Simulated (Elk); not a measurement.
SnS in Elk: the effect of functional

SnS:

```
Sn S
1.0
     2.07400   -5.74000    0.00000
     2.07400    5.74000    0.00000
     0.00000    0.00000    4.17700
Sn S
2 2
Direct
  0.12000 0.88000 0.75000
  0.88000 0.12000 0.25000
  0.34900 0.65100 0.75000
  0.65100 0.34900 0.25000
```

Measurements of this composition are mostly on another form, of space group No. 62.

Alike in all runs:

- Program: Elk 11.2.3 (patched build)
- Task: band structure
- Potentials or basis: APW+lo
- rgkmax: 8
- k mesh: 7 × 7 × 7
- Occupations: fermi-dirac, width 0.05 eV
- Spin: no spin polarisation

| functional | gap on the mesh (eV) |
| --- | --- |
| PBEsol | 0.78 |
| LDA | 0.79 |
| TB-mBJ | ? |

Q: What does the run with functional TB-mBJ give?

A: gap on the mesh 1.07 eV.

Caveats: spin-orbit coupling is left out, which moves the levels of the heavy elements; the mesh misses the band edges, which the band path finds closer together; the cell was measured hot, at 905 K; some core charge leaks from the spheres; this is a model potential without an energy functional, so only levels have meaning (some runs).

Wall time of the runs with 4 atoms in the input: LDA band structure, 28 s; PBEsol band structure, 29 s; TB-mBJ band structure, 3.9 min. They ran on 8 threads of Intel Xeon 6975P-C (Granite Rapids). Launch command: `OMP_NUM_THREADS=8 elk`. This isn't a like-for-like benchmark. The hosts were shared, so the times are rough.
